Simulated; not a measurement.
Set up this calculation, as the native input.

```yaml
Task: relaxation of cell and atoms
Functional: PBEsol
Potentials_or_basis: all-electron LAPW, scalar-relativistic
Basis_error_allowed: 0.002 eV/atom
k_mesh: 8 × 8 × 8
Occupations: fermi-dirac, width 0.05 eV
Spin: no spin polarisation
Target_pressure: 30 GPa
```

CaF2 (Fluorite):

```xyz
3
Lattice="0.0000 2.7310 2.7310 2.7310 0.0000 2.7310 2.7310 2.7310 0.0000" Properties=species:S:1:pos:R:3 pbc="T T T"
Ca    0.0000    0.0000    0.0000
F     4.0965    4.0965    4.0965
F     1.3655    1.3655    1.3655
```

These files were run (other wordings do the same):

input.yaml

```yaml
crystal:
  lattice:
    - [0.0, 2.731, 2.731]
    - [2.731, 0.0, 2.731]
    - [2.731, 2.731, 0.0]
  atoms:
    - { symbol: Ca, position: [0.0, 0.0, 0.0] }
    - { symbol: F, position: [0.75, 0.75, 0.75] }
    - { symbol: F, position: [0.25, 0.25, 0.25] }
kpoints:
  mp_grid: { grid: [8, 8, 8] }
scf:
  occupations: { method: fermi_dirac, width: 0.05 }
hamiltonian:
  xc: pbesol
  pseudopotentials: { kind: all_electron, lapw: { basis_error: 0.002 } }
output:
  forces: true
  stress: true
relax:
  f_tol: 0.005
  max_steps: 60
  cell: { p_target: 30 }
```

Potentials or basis: all-electron LAPW, scalar-relativistic.

Launch:

```console
$ dft run input.yaml --threads 2 --pin off --max-ram 8192MiB --backend cpu --events-out ev --progress --plain --runs-dir out
```

Results of the run:

| Item | Value |
| --- | --- |
| Relaxed volume | 10.72 Å³/atom |
| Relaxed cell | a = 3.570 Å, b = 3.570 Å, c = 3.570 Å, α = 60.00°, β = 60.00°, γ = 60.00° |
| Space group after relaxing (to 0.05 Å) | Fm-3m (No. 225) |
| Energy change on relaxing (the enthalpy is what falls) | +194.1 meV/atom |
| Ionic steps | 6 |
| Pressure after relaxing | 30.0 GPa |
| Band gap on the k mesh | 8.59 eV |

Caveat: the volume moved by over 15 %.

Wall time 6.9 s on 2 threads of Intel(R) Xeon(R) 6975P-C (Granite Rapids), on a shared host, peak memory 0.32 GiB.
